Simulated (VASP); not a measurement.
Input of a VASP 6.6.1 run:

INCAR

```
PREC = Accurate ; ENCUT = 500
EDIFF = 1E-6 ; ISMEAR = 0
SIGMA = 0.02 ; LREAL = F
LASPH = T ; NELM = 100
ALGO = Normal ; ISIF = 2
LWAVE = F ; LCHARG = T
GGA = PE ; LELF = T
LVHAR = T
```

File KPOINTS:

```
regular mesh
0
Gamma
  4 4 4
```

Contents of POSCAR:

```
MgZnO2
1.0
    1.5218139929      0.8786197184      4.9464700837
   -1.5218139929      0.8786197184      4.9464700837
    0.0000000000     -1.7572394369      4.9464700837
Zn Mg O
1 1 2
Direct
    0.5000000000      0.5000000000      0.5000000000
    0.0000000000      0.0000000000      0.0000000000
    0.7470870000      0.7470870000      0.7470870000
    0.2529130000      0.2529130000      0.2529130000
```

Potentials or basis: VASP PAW PBE potentials, release 64 (Zn_GW, Mg_GW, O_GW).

Command:

```console
$ cat potpaw_PBE.64/Zn_GW/POTCAR potpaw_PBE.64/Mg_GW/POTCAR potpaw_PBE.64/O_GW/POTCAR > POTCAR
$ mpirun -np 1 vasp_std > vasp.out
```

(1) What does it give for the largest force?

(2) Predict the band gap on the k mesh.

(3) Estimate the pressure.

Answers

(1) 0.033 eV/Å.

(2) 2.38 eV, indirect (least direct gap 2.70 eV).

(3) -1.6 GPa.

Caveat: the k mesh is coarse (spacing up to 0.61 Å⁻¹), so the values aren't converged; the cutoff is under 1.25 times the usual one of these potentials, so pressure, stress and relaxed cells hold a basis-set (Pulay) error.

The PBE single point behind this (4 atoms in its input) took 15 s of wall time on one MPI rank of Intel Xeon 6975P-C (Granite Rapids). The host was shared with other jobs.
